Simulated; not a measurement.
Crystal: AlPt.

```
CELL_PARAMETERS angstrom
3.09155 0.00000 0.00000
0.00000 3.09155 0.00000
0.00000 0.00000 3.09155
ATOMIC_POSITIONS crystal
Pt 0.50000 0.50000 0.50000
Al 0.00000 0.00000 0.00000
```

Measurements of this composition are mostly on another form, of space group No. 198.

| Item | Value |
| --- | --- |
| Program | unnamed code |
| Task | relaxation of cell and atoms |
| Functional | HSE03 |
| Potentials or basis | built-in PAW |
| Cutoff | 420 eV (not typed: the program's choice for these potentials) |
| k mesh | 5 × 5 × 5 |
| Occupations | fermi-dirac, width 0.05 eV |
| Spin | no spin polarisation |

At the start: volume 14.77 Å³/atom.

Task: Where does the relaxation end?

Result: It ends after 5 steps and the volume is 14.47 Å³/atom (-2.0 %); space group Pm-3m (No. 221, to 0.05 Å).

The path:
| step | energy change (eV) | largest force (eV/Å) | volume (Å³) |
| --- | --- | --- | --- |
| 1 | 0.0000 | 0.0000 | 29.55 |
| 2 | -0.0038 | 0.0000 | 28.52 |
| 3 | -0.0076 | 0.0000 | 28.96 |
| 4 | -0.0076 | 0.0000 | 28.95 |
| 5 | -0.0074 | 0.0000 | 28.95 |

Final structure:
```
Pt Al
1.0
     3.07039    0.00000    0.00000
     0.00000    3.07039    0.00000
     0.00000    0.00000    3.07039
Pt Al
1 1
Cartesian
  1.5352 1.5352 1.5352
  0.0000 0.0000 0.0000
```

Caveat: the k mesh is coarse (spacing up to 0.41 Å⁻¹), so the values aren't converged, least of all with exact exchange; the plane-wave basis is chosen anew once the cell has moved, so the energies of steps on either side of that aren't comparable; the PAW data sets come from PBE, with cores solved anew for the run's functional, which leaves a small shift of forces and pressure.

Timing: the HSE03 cell relaxation behind this (2 atoms in its input) took 39 s (wall time) on one NVIDIA H100 GPU, with 2 threads of AMD EPYC 7R13 (Zen 3). The host was shared, and the program was a development build.
